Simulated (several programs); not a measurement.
SrAlGeH (P3m1) from semi-empirical methods to plane-wave DFT

A 4-atom cell of SrAlGeH (P3m1) from a materials database, relaxed with r2SCAN in the unnamed code, was computed with several methods. Space group P3m1 (No. 156), trigonal; conventional cell a = 4.241 Å, c = 4.983 Å, 19.41 Å³ an atom. Around Sr lie 3 H at 2.51 Å and 6 Ge at 3.29–3.71 Å; around Al lie 1 H at 1.73 Å and 3 Ge at 2.50 Å; around Ge lie 3 Al at 2.50 Å and 6 Sr at 3.29–3.71 Å; around H lie 1 Al at 1.73 Å and 3 Sr at 2.51 Å. The values are computed, spin-unpolarised, and not measurements.

```
CELL_PARAMETERS angstrom
4.24130 0.00000 0.00000
-2.12065 3.67307 0.00000
0.00000 0.00000 4.98299
ATOMIC_POSITIONS crystal
Sr 0.33333 0.66667 0.00022
Al 0.00000 0.00000 0.45797
Ge 0.66667 0.33333 0.55988
H 0.00000 0.00000 0.11113
```

Gaps and times are for a single point on this cell; volume and bulk modulus come from each method's own relaxation or energy curve at fixed shape, which is too stiff where a cell has free coordinates or axes. Times are rough, from shared hosts (Arm Neoverse V1; Arm Neoverse V2; Intel Xeon Platinum 8375C CPU @ 2.90GHz). A dagger marks a closed or tiny gap in a crystal that DFT finds insulating: a failure of the method or a wrong SCF state. A double dagger marks a value from a curve with shape and coordinates held. A star marks a curve whose lowest point is an end point. PM6 (MOPAC), PM7 (MOPAC), GFN2-xTB (tblite) treat a cluster of cells at its zone centre, which samples few k points: where these miss a band edge, the gap comes out too large for that reason alone. Gaps from k meshes are read at a limited set of points (mesh, symmetry points, PBE's band edges), so each method's own least gap may be somewhat smaller. xTB and the PM methods were fitted mostly to molecules, and can miss a solid's gap by electronvolts. Minimal bases can be far off for gaps. Times of the plane-wave ladder aren't listed, since it ran on unlike processors and cards. GLLB-SC's gap includes the derivative discontinuity. G0W0 is at finite bands, cutoff and mesh. d marks a direct gap, i an indirect one (no mark: not told apart), a dash a value that wasn't computed or didn't pass its checks.

| method | kind | gap (eV) | own volume (Å³/atom) | bulk modulus (GPa) | atoms computed | processor time |
| --- | --- | --- | --- | --- | --- | --- |
| PBEsol | semilocal | – | 18.71 | – | 4 | – |
| light PBE (260 eV and a coarse mesh) | light plane-wave | 0.69 i | – | – | 4 | 2 s |
| PM6 (MOPAC) | semi-empirical | 5.57 | – | – | cluster | – |
| PBE/SZV (CP2K) | small basis | 0.22 i | 21.36*‡ | 50*‡ | 4 | – |
| PM7 (MOPAC) | semi-empirical | 3.04 | – | – | cluster | – |
| GFN2-xTB (tblite) | tight binding | 0.05† | 18.28‡ | 36‡ | cluster | – |
| PBE/DZVP (CP2K) | small basis | 0.59 i | 19.80‡ | 55‡ | 4 | – |
| LDA | semilocal | 0.59 i | – | – | 4 | – |
| PBE | semilocal | 0.69 i | 19.63 | 55‡ | 4 | – |
| GLLB-SC (GPAW) | model potential | 1.60 | – | – | 4 | – |
| r2SCAN | semilocal | 1.01 i | 19.41 | 60‡ | 4 | – |
| PBE+SOC | semilocal | 0.65 i | – | – | 4 | – |
| PBE0 | hybrid | 1.81 i | – | – | 4 | – |
| HSE06 | hybrid | 1.21 i | – | – | 4 | – |
| PBE/single zeta (GPAW) | small basis | 0.70 i | – | – | 4 | – |
| G0W0@PBE (120 eV screening cutoff) | many-body | 1.19 | – | – | 4 | – |
| G0W0@r2SCAN (140 eV screening cutoff) | many-body | 1.40 | – | – | 4 | – |

Against HSE06 (1.21 eV) and with closed or daggered gaps left aside, the nearest gap at the points sampled is that of G0W0@PBE (120 eV screening cutoff) (-0.02 eV) and the farthest that of PM6 (MOPAC) (+4.36 eV). HSE06 is only a yardstick of convenience, and nearness to it can be luck.

Volumes against r2SCAN's: PBEsol -3.6 %, PBE +1.2 %.

Runs without a result: GFN1-xTB (tblite) (single point).

Only the rows marked +SOC include spin-orbit coupling.
